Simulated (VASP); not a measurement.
**RbAu: electric field gradients with PBE**

RbAu:

```
Rb Au
1.0
     4.17837    0.00000    0.00000
     0.00000    4.17837    0.00000
     0.00000    0.00000    4.17837
Rb Au
1 1
Direct
  0.50000 0.50000 0.50000
  0.00000 0.00000 0.00000
```

The cell isn't the ideal one: volume scaled by 1.06, PAW files.

- Program: VASP 6.6.1
- Task: electric field gradients
- Functional: PBE
- Potentials or basis: VASP PAW PBE potentials, release 64 (Rb_sv, Au)
- Cutoff: 520 eV
- k mesh: 9 × 9 × 9
- Occupations: fermi-dirac, width 0.05 eV
- Spin: no spin polarisation
- Dipole correction: no
- Further INCAR settings: ALGO = Normal; EDIFF = 1e-08; NBANDS = 17

```yaml
Pressure: 0.1 GPa
Band_gap_on_the_k_mesh: 0.89 eV, indirect (least direct gap 2.22 eV)
```

Levels at points of the mesh, in eV from the valence-band top:
| k point | band 8 | band 9 | band 10 | band 11 | band 12 | band 13 |
| --- | --- | --- | --- | --- | --- | --- |
| (0.00, 0.00, 0.00) | -2.07 | -2.07 | -2.07 | 5.03 | 5.03 | 6.52 |

Electric field gradients, principal values (V/Å²):
```csv
atom,Vxx,Vyy,Vzz
1 Rb,0.000,0.000,0.000
2 Au,0.000,0.000,0.000
```

Run time: 22 s on 1 thread of AMD EPYC 9R45 (Zen 5), on a shared host, peak memory 0.16 GiB.

Caveat: spin-orbit coupling is left out, which moves the levels of the heavy elements; an odd mesh through Γ misses points on the zone boundary, where band edges often lie.
